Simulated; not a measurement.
# KPdN (P1): convergence with smearing width

Aim: find how far smearing width must go before the results for KPdN settle, at PBE. This setting moves, with any that are tied to it; all else stays.

All numbers are computed with an electronic-structure code; they aren't measurements. Logs are shortened: lines on timing, memory, paths and dates and some standing lists are left out, and cuts for length are marked.

## Step 1: The cell of the first run

The typed cell holds 6 atoms: a = 3.763 Å, b = 9.092 Å, c = 3.775 Å, α = 90.00°, β = 90.10°, γ = 90.00°.

The cell comes from a database or a generator and needn't be the stable form of this composition.

The cell isn't the ideal one: atoms moved at random, drawn with an rms of 0.05 Å.

## Step 2: With smearing width 0.3 eV

Contents of input.yaml:

```yaml
crystal:
  lattice:
    - [3.7630146902, 0.0, 0.0]
    - [0.0, 9.0922024902, 0.0]
    - [-0.00674375, 0.0, 3.7754295854]
  atoms:
    - { symbol: Pd, position: [0.497646, 0.500887, 0.499224] }
    - { symbol: Pd, position: [0.498951, -0.001578, 0.507579] }
    - { symbol: K, position: [0.001319, 0.746982, -0.001524] }
    - { symbol: K, position: [0.006799, 0.250735, 0.002983] }
    - { symbol: "N", position: [-0.006675, 0.503744, 0.493487] }
    - { symbol: "N", position: [0.506819, 0.002506, -0.014357] }
hamiltonian:
  xc: pbe
  pseudopotentials: { kind: paw }
kpoints:
  mp_grid: { grid: [5, 2, 5] }
scf:
  occupations: { method: gaussian, width: 0.3 }
output:
  forces: true
  stress: true
  eigenvalues: true
```

Potentials or basis: built-in PAW.

Run with:

```sh
dft run input.yaml --threads 2 --pin off --max-ram 5632MiB --backend cpu --events-out ev --progress --plain --runs-dir out
```

Wall time 5.3 s (2 threads of Arm Neoverse V2, shared host); peak memory 0.39 GiB.

What came out:

- Free energy: -17788.0408 eV
- Pressure: -0.5 GPa
- Largest force: 2.512 eV/Å
- Band gap on the k mesh: none (metal or under the smearing width)

## Step 3: With smearing width 0.2 eV

input.yaml: that of step 2 with these lines changed.

```diff
@@ -18,3 +18,3 @@
 scf:
-  occupations: { method: gaussian, width: 0.3 }
+  occupations: { method: gaussian, width: 0.2 }
 output:
```

Potentials or basis: built-in PAW.

Run with:

```sh
dft run input.yaml --threads 2 --pin off --max-ram 5632MiB --backend cpu --events-out ev --progress --plain --runs-dir out
```

It took 6.5 s on 2 threads of Arm Neoverse V2, shared host; peak memory 0.39 GiB.

Results:

- Free energy: -17787.9906 eV
- Pressure: -0.5 GPa
- Largest force: 2.507 eV/Å
- Band gap on the k mesh: none (metal or under the smearing width)

## Step 4: With smearing width 0.15 eV

input.yaml: that of step 3 with these lines changed.

```diff
@@ -18,3 +18,3 @@
 scf:
-  occupations: { method: gaussian, width: 0.2 }
+  occupations: { method: gaussian, width: 0.15 }
 output:
```

Run with:

```sh
dft run input.yaml --threads 2 --pin off --max-ram 5632MiB --backend cpu --events-out ev --progress --plain --runs-dir out
```

Run time: 5.8 s. Hardware: 2 threads of Arm Neoverse V2, shared host; peak memory 0.39 GiB.

What came out:

| Quantity | Value |
| --- | --- |
| Free energy | -17787.9693 eV |
| Pressure | -0.5 GPa |
| Largest force | 2.501 eV/Å |
| Band gap on the k mesh | none (metal or under the smearing width) |

## Step 5: With smearing width 0.1 eV

input.yaml: that of step 4 with these lines changed.

```diff
@@ -18,3 +18,3 @@
 scf:
-  occupations: { method: gaussian, width: 0.15 }
+  occupations: { method: gaussian, width: 0.1 }
 output:
```

Run with:

```sh
dft run input.yaml --threads 2 --pin off --max-ram 5632MiB --backend cpu --events-out ev --progress --plain --runs-dir out
```

Run time: 5.8 s. Hardware: 2 threads of Arm Neoverse V2, shared host; peak memory 0.39 GiB.

What came out:

```yaml
Free_energy: -17787.9510 eV
Pressure: -0.5 GPa
Largest_force: 2.493 eV/Å
Band_gap_on_the_k_mesh: none (metal or under the smearing width)
```

## Step 6: With smearing width 0.05 eV

input.yaml: that of step 5 with these lines changed.

```diff
@@ -18,3 +18,3 @@
 scf:
-  occupations: { method: gaussian, width: 0.1 }
+  occupations: { method: gaussian, width: 0.05 }
 output:
```

Potentials or basis: built-in PAW.

Run with:

```sh
dft run input.yaml --threads 2 --pin off --max-ram 5632MiB --backend cpu --events-out ev --progress --plain --runs-dir out
```

It took 6.5 s on 2 threads of Arm Neoverse V2, shared host; peak memory 0.39 GiB.

Results (log left out):

| Item | Value |
| --- | --- |
| Free energy | -17787.9375 eV |
| Pressure | -0.5 GPa |
| Largest force | 2.485 eV/Å |
| Band gap on the k mesh | none (metal or under the smearing width) |

## Step 7: With smearing width 0.025 eV

input.yaml: that of step 6 with these lines changed.

```diff
@@ -18,3 +18,3 @@
 scf:
-  occupations: { method: gaussian, width: 0.05 }
+  occupations: { method: gaussian, width: 0.025 }
 output:
```

Run with:

```sh
dft run input.yaml --threads 2 --pin off --max-ram 5632MiB --backend cpu --events-out ev --progress --plain --runs-dir out
```

It took 7 s on 2 threads of Arm Neoverse V2, shared host; peak memory 0.39 GiB.

The run converged. Its results:

| Item | Value |
| --- | --- |
| Free energy | -17787.9331 eV |
| Pressure | -0.5 GPa |
| Largest force | 2.482 eV/Å |
| Band gap on the k mesh | none (metal or under the smearing width) |

## Step 8: With smearing width 0.01 eV

input.yaml: that of step 7 with these lines changed.

```diff
@@ -18,3 +18,3 @@
 scf:
-  occupations: { method: gaussian, width: 0.025 }
+  occupations: { method: gaussian, width: 0.01 }
 output:
```

Run with:

```sh
dft run input.yaml --threads 2 --pin off --max-ram 5632MiB --backend cpu --events-out ev --progress --plain --runs-dir out
```

It took 6.5 s on 2 threads of Arm Neoverse V2, shared host; peak memory 0.39 GiB.

It converged, with:

| Quantity | Value |
| --- | --- |
| Free energy | -17787.9313 eV |
| Pressure | -0.5 GPa |
| Largest force | 2.476 eV/Å |
| Band gap on the k mesh | none (metal or under the smearing width) |

## Step 9: With smearing width 0.005 eV

input.yaml: that of step 8 with these lines changed.

```diff
@@ -18,3 +18,3 @@
 scf:
-  occupations: { method: gaussian, width: 0.01 }
+  occupations: { method: gaussian, width: 0.005 }
 output:
```

Potentials or basis: built-in PAW.

Run with:

```sh
dft run input.yaml --threads 2 --pin off --max-ram 5632MiB --backend cpu --events-out ev --progress --plain --runs-dir out
```

Log:

```text
Warning: RAYON_NUM_THREADS=2 ignored (pool sized by the plan → 2); use --threads N
Engine: dft, aarch64-unknown-linux-gnu
Pseudopotentials: kind: paw
Pseudopotential: Pd, paw, valence charge 18, recommended cutoff 420 eV (normal), Pd.paw
Pseudopotential: K, paw, valence charge 9, recommended cutoff 420 eV (normal), K.paw
Pseudopotential: N, paw, valence charge 5, recommended cutoff 420 eV (normal), N.paw
Functional definition: PBE
  parameter kappa = 0.804
  parameter beta = 0.06672455060314922
  exchange = pbe_x(kappa = kappa, mu = beta*pi^2/3)
  correlation = pbe_c(beta = beta)
Crystal: 6 atoms, lattice volume = 129.173 Å³
Basis set: ecut = 420 eV, 2507 PW (Γ), exchange–correlation on 54×128×54 points (8 copies of the dense FFT grid, shifted against one another)
Bands: 39, of which v1, the nominal top of the filled ones, is band 32 counted from 1 (31 counted from 0)
Symmetry: 1 space group operations
Space group: P1 (ITA 1), of the structure as read, at distance tolerance 5.1e-5 Å
k-points: 26 of 50 (time reversal used)
Non-local potential: Pd, projectors of the file, l = 0: 2, l = 1: 2, l = 2: 2, l = 3: 1
Non-local potential: K, projectors of the file, l = 0: 3, l = 1: 2, l = 2: 2
Non-local potential: N, projectors of the file, l = 0: 2, l = 1: 2, l = 2: 1
PAW form: soft (Blöchl's): semilocal exchange-correlation on the pseudo side does not see the compensation charge
PAW one-centre angular grid: Pd, 590 points (default); XC on 64 Gauss nodes
PAW one-centre angular grid: K, 110 points (default); XC on 64 Gauss nodes
PAW one-centre angular grid: N, 110 points (default); XC on 64 Gauss nodes
Initial density: superposition of atomic densities (neutral atoms: chi_scale 0, normalization atom), corrected by the library's trained network
Initial wavefunctions: pseudopotential atomic-orbital guess
Functional: x = pbe(κ = 0.804, μ = 0.2195149727645171), c = pbe(β = 0.06672455060314922)
SCF iter   1: F=—  HF=-17787.943213 eV  |F-HF|=—  |Δ(HF+E_count)|=         —  Δρ=1.01e-2  dr2=1.92e-1  ethr=1.77e-3  ⟨swp⟩=7.0  Hψ=4339  notcnv=0
preconditioner: auto → Resta (q_TF=auto, 2.427 Å⁻¹)  ε∞=5.4  [insulator: Δε(μ)=0.026 eV  Ē_g=10.286 eV  σ=0.005 eV  W_gap=1.00  n_scr=30 (ndim 8)  ℏωp=21.7 eV  f_vac=0.039  D(μ)=0.02/eV (n_scr^D=0)  ε∞_Penn≈5.4]
SCF iter   2: F=—  HF=-17788.034977 eV  |F-HF|=—  |Δ(HF+E_count)|=   9.18e-2  Δρ=2.22e-2  dr2=2.13e0  ethr=3.00e-4  ⟨swp⟩=2.4  Hψ=1678  notcnv=0  defer=49  recentre
SCF iter   3: F=—  HF=-17787.935348 eV  |F-HF|=—  |Δ(HF+E_count)|=   9.96e-2  Δρ=7.20e-3  dr2=1.32e-1  ethr=3.00e-4  ⟨swp⟩=2.1  Hψ=1414  notcnv=0  defer=49
SCF iter   4: F=—  HF=-17787.934895 eV  |F-HF|=—  |Δ(HF+E_count)|=   4.53e-4  Δρ=8.30e-3  dr2=2.58e-1  ethr=2.06e-4  ⟨swp⟩=1.0  Hψ=1223  notcnv=0  defer=39
SCF iter   5: F=—  HF=-17787.934752 eV  |F-HF|=—  |Δ(HF+E_count)|=   1.43e-4  Δρ=5.73e-3  dr2=1.46e-1  ethr=2.06e-4  ⟨swp⟩=1.0  Hψ=966  notcnv=0  defer=39
SCF iter   6: F=—  HF=-17787.935507 eV  |F-HF|=—  |Δ(HF+E_count)|=   7.55e-4  Δρ=5.90e-3  dr2=1.62e-1  ethr=2.06e-4  ⟨swp⟩=1.0  Hψ=966  notcnv=0  defer=14
automatic band count: iteration 6 solves 38 bands in place of 39: the levels show a gap, and the empty bands left out lie too high to hold charge; the band table lists the bands solved (type scf.n_extra_bands for more)
SCF iter   7: F=—  HF=-17787.934254 eV  |F-HF|=—  |Δ(HF+E_count)|=   1.25e-3  Δρ=5.36e-3  dr2=1.35e-1  ethr=2.06e-4  ⟨swp⟩=1.0  Hψ=966  notcnv=0  defer=14
SCF iter   8: F=—  HF=-17787.931367 eV  |F-HF|=—  |Δ(HF+E_count)|=   2.89e-3  Δρ=3.50e-3  dr2=5.95e-2  ethr=2.06e-4  ⟨swp⟩=1.0  Hψ=966  notcnv=0  defer=14
SCF iter   9: F=—  HF=-17787.934312 eV  |F-HF|=—  |Δ(HF+E_count)|=   2.95e-3  Δρ=7.07e-3  dr2=2.51e-1  ethr=9.29e-5  ⟨swp⟩=1.0  Hψ=966  notcnv=0  defer=20  recentre
SCF iter  10: F=—  HF=-17787.931947 eV  |F-HF|=—  |Δ(HF+E_count)|=   2.37e-3  Δρ=5.91e-3  dr2=1.80e-1  ethr=9.29e-5  ⟨swp⟩=1.0  Hψ=982  notcnv=0  defer=20
SCF iter  11: F=—  HF=-17787.931435 eV  |F-HF|=—  |Δ(HF+E_count)|=   5.12e-4  Δρ=3.56e-3  dr2=6.34e-2  ethr=9.29e-5  ⟨swp⟩=1.0  Hψ=966  notcnv=0  defer=20
SCF iter  12: F=—  HF=-17787.930775 eV  |F-HF|=—  |Δ(HF+E_count)|=   6.60e-4  Δρ=1.92e-3  dr2=1.86e-2  ethr=9.29e-5  ⟨swp⟩=1.0  Hψ=1092  notcnv=0  defer=20
SCF iter  13: F=—  HF=-17787.930651 eV  |F-HF|=—  |Δ(HF+E_count)|=   1.24e-4  Δρ=7.28e-4  dr2=2.39e-3  ethr=2.90e-5  ⟨swp⟩=5.3  Hψ=2342  notcnv=0  defer=43
automatic band count: iteration 13 solves 39 bands in place of 38: the levels no longer show a gap clear of their residuals, so the SCF keeps every band
SCF iter  14: F=—  HF=-17787.930653 eV  |F-HF|=—  |Δ(HF+E_count)|=   1.98e-6  Δρ=9.70e-4  dr2=4.76e-3  ethr=3.73e-6  ⟨swp⟩=1.0  Hψ=1222  notcnv=0  defer=48
SCF iter  15: F=—  HF=-17787.930634 eV  |F-HF|=—  |Δ(HF+E_count)|=   1.92e-5  Δρ=4.73e-4  dr2=8.72e-4  ethr=3.73e-6  ⟨swp⟩=1.0  Hψ=966  notcnv=0  defer=48
SCF iter  16: F=—  HF=-17787.930630 eV  |F-HF|=—  |Δ(HF+E_count)|=   3.52e-6  Δρ=2.43e-4  dr2=2.42e-4  ethr=1.36e-6  ⟨swp⟩=1.0  Hψ=966  notcnv=0  defer=48
SCF iter  17: F=—  HF=-17787.930631 eV  |F-HF|=—  |Δ(HF+E_count)|=   7.25e-8  Δρ=1.90e-4  dr2=1.72e-4  ethr=3.78e-7  ⟨swp⟩=1.0  Hψ=966  notcnv=0  defer=48
SCF iter  18: F=—  HF=-17787.930631 eV  |F-HF|=—  |Δ(HF+E_count)|=   2.70e-7  Δρ=9.22e-5  dr2=4.21e-5  ethr=2.68e-7  ⟨swp⟩=1.0  Hψ=966  notcnv=0  defer=48
SCF iter  19: F=—  HF=-17787.930819 eV  |F-HF|=—  |Δ(HF+E_count)|=   1.88e-4  Δρ=7.20e-5  dr2=2.45e-5  ethr=6.59e-8  ⟨swp⟩=1.0  Hψ=966  notcnv=0  defer=48
SCF iter  20: F=-17787.930819 eV  HF=-17787.930819 eV  |F-HF|=5.10e-8  |Δ(HF+E_count)|=   9.65e-8  Δρ=4.79e-6  dr2=5.80e-8  ethr=1.56e-10  ⟨swp⟩=7.5  Hψ=4220  notcnv=0
SCF 1 converged in 20 iterations: F = -17787.930819 eV  dr2 = 5.80e-8
SCF converged after 20 iterations
Free energy (F): -17787.930819 eV
Harris-Foulkes:  -17787.930819 eV  (|F-HF|=5.10e-8)
Internal energy: -17787.930458 eV  (E = F + TS)
E sigma→0 (E₀):  -17787.930639 eV
Entropy (-TS):   -0.000361 eV (-0.060 meV/atom)
Fermi energy:    6.746143 eV
--- Per-component energies (eV) ---
  E_band       = -908.599424
  E_kinetic    = 1784.679560
  E_local      = -7696.376290  (includes V_loc(G=0)·N_el)
  E_nonlocal   = 547.460387
  E_hartree    = 3053.069432
  E_xc         = -724.428110
  E_vxc        = -900.847831  (∫ρ·V_xc dr)
  E_paw        = -9314.492494  (= ΣΔE_a)
  E_vpaw       = -749.654046  (= ΣTr[D̂ρ^β])
  E_aug_tail   = 0.000550  (compensation charges beyond the density's cutoff)
  E_ewald      = -5437.843494
  E_smearing   = -0.000361  (= −TS)
  E_closure    = -0.000000  (closes the sum)
  Σ components = -17787.930819   (vs F -17787.930819, Δ=0.00e0)
--- Forces (eV/Å), atoms counted from 1 ---
  atom   1  Pd    -0.46314858     0.19710287    -0.16419617
  atom   2  Pd     0.19114365     0.22752818    -2.45447091
  atom   3  K     -0.00284978     0.07443541     0.00815087
  atom   4  K     -0.03125461     0.02353315    -0.01380609
  atom   5  N      0.48581762    -0.27898818     0.19443435
  atom   6  N     -0.17968054    -0.24360766     2.42990027
  max |Σ_I F_I| component: 2.78e-5 eV/Å
--- Stress (GPa, compression-positive) ---
       -1.071854      -0.013620       0.129659
       -0.013620       0.045082       0.141253
        0.129658       0.141253      -0.395180
  P = ⅓ Tr σ = -0.4740 GPa (-4.740 kbar)
--- Band table (eV; the first three rows and the last of 26) ---
  k-point 0: bands = ["-77.8225", "-77.7349", "-44.0967", "-43.9865", "-43.2643", "-43.2236", "-43.1818", "-43.1471", "-22.6988", "-22.6602", "-7.7291", "-7.4381", "-6.1461", "-6.1248", "-6.1205", "-6.0862", "-6.0841", "-5.8073", "3.8424", "3.8868", "4.0781", "4.1937", "4.2811", "4.3203", "4.4277", "4.4642", "4.8248", "4.8687", "4.8931", "5.0661", "5.1765", "5.3338", "5.4939", "5.6413", "9.5626", "9.6053", "10.9864", "12.4422", "12.7408"]
  k-point 1: bands = ["-77.8225", "-77.7349", "-44.0985", "-43.9865", "-43.2641", "-43.2234", "-43.1832", "-43.1471", "-22.6908", "-22.6522", "-7.5889", "-7.2228", "-6.2208", "-6.1603", "-6.1302", "-6.1109", "-6.0761", "-5.8021", "2.3886", "2.9787", "3.2738", "4.1928", "4.2438", "4.3312", "4.4332", "4.6232", "4.7113", "4.8357", "4.8805", "5.0978", "5.4268", "5.4981", "6.2977", "6.8541", "9.9215", "10.1363", "11.9890", "12.4943", "13.0548"]
  k-point 2: bands = ["-77.8225", "-77.7348", "-44.1015", "-43.9864", "-43.2637", "-43.2229", "-43.1853", "-43.1469", "-22.6778", "-22.6390", "-7.5066", "-6.7252", "-6.3857", "-6.2030", "-6.1057", "-6.0954", "-6.0599", "-5.6835", "0.2685", "2.2588", "2.5558", "4.1272", "4.2129", "4.4043", "4.4820", "4.6256", "4.7485", "4.8486", "4.9482", "5.1364", "5.5229", "5.6240", "7.9312", "8.2972", "10.2816", "10.4801", "12.4235", "12.4925", "13.4110"]
  k-point 25: bands = ["-77.8224", "-77.7348", "-44.0983", "-43.9915", "-43.2676", "-43.2231", "-43.1824", "-43.1463", "-22.6691", "-22.6307", "-7.2056", "-6.6588", "-6.3787", "-6.2139", "-6.1930", "-6.1535", "-6.0560", "-5.6179", "0.3051", "2.3429", "2.4610", "2.4682", "2.8705", "3.0682", "4.5758", "4.7401", "4.8088", "4.8289", "5.7755", "5.9440", "6.4064", "6.6845", "8.0694", "8.2112", "10.7527", "11.0407", "11.6869", "12.5951", "13.1002"]
```

Wall time 9.5 s (2 threads of Arm Neoverse V2, shared host); peak memory 0.39 GiB.

Results:

| Property | Result |
| --- | --- |
| Free energy | -17787.9308 eV |
| Pressure | -0.5 GPa |
| Largest force | 2.472 eV/Å |
| Band gap on the k mesh | none (metal or under the smearing width) |

## Step 10: The series at a glance

```tsv
smearing width	energy less the tightest run, at zero smearing (meV/atom)	largest force (eV/Å)	SCF cycles	CPU time (s)	peak memory (GiB)
0.3 eV	-4.69	2.512	7	10	0.39
0.2 eV	-2.44	2.507	8	13	0.39
0.15 eV	-1.46	2.501	8	11	0.39
0.1 eV	-0.68	2.493	8	11	0.39
0.05 eV	-0.28	2.485	11	13	0.39
0.025 eV	-0.12	2.482	12	14	0.39
0.01 eV	-0.02	2.476	12	13	0.39
0.005 eV	0.00	2.472	20	19	0.39
```

Against the tightest run, the energy stays within 1 meV/atom from 0.1 eV on; the largest force stays within 0.005 eV/Å from 0.01 eV on. Narrower smearing needs a denser k mesh, so at a fixed mesh the narrowest width isn't the most accurate. The tightest run that finished is the yardstick and may itself not be fully converged.
